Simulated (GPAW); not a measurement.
Ru:

```xyz
2
Lattice="2.7058 0.0000 0.0000 -1.3529 2.3433 0.0000 0.0000 0.0000 4.2819" Properties=species:S:1:pos:R:3 pbc="T T T"
Ru    1.3529    0.7811    3.2114
Ru    0.0000    1.5622    1.0705
```

- Program: GPAW 26.7.0
- Task: relaxation of cell and atoms
- Functional: PBEsol
- Potentials or basis: PAW data sets generated in the run's folder for this functional
- Cutoff: 600 eV
- Basis: pw
- k mesh: 8 × 8 × 5
- Occupations: fermi-dirac, width 0.05 eV
- Spin: no spin polarisation

At the start: pressure -7.5 GPa; volume 13.57 Å³/atom.

Question: Where does the relaxation end?

Answer: Over 3 steps the energy falls by 6.7 meV/atom and the volume is 13.26 Å³/atom (-2.3 %); space group P6_3/mmc (No. 194, to 0.05 Å).

The path:
| step | energy change (eV) | largest force (eV/Å) | pressure (GPa) | volume (Å³) |
| --- | --- | --- | --- | --- |
| 1 | 0.0000 | 0.0000 | -7.46 | 27.15 |
| 2 | -0.0115 | 0.0000 | -3.13 | 26.78 |
| 3 | -0.0135 | 0.0000 | 0.11 | 26.53 |

Final structure:
```
CELL_PARAMETERS angstrom
2.68617 0.00000 0.00000
-1.34308 2.32629 0.00000
0.00000 0.00000 4.24552
ATOMIC_POSITIONS crystal
Ru 0.66667 0.33333 0.75000
Ru 0.33333 0.66667 0.25000
```

Caveat: the real-space grid changes only in steps as the cell moves.

Run time: the PBEsol cell relaxation behind this (2 atoms in its input) took 28 s (wall time) on one thread of Intel Xeon 6975P-C (Granite Rapids). The host was shared with other jobs, which can slow a run.
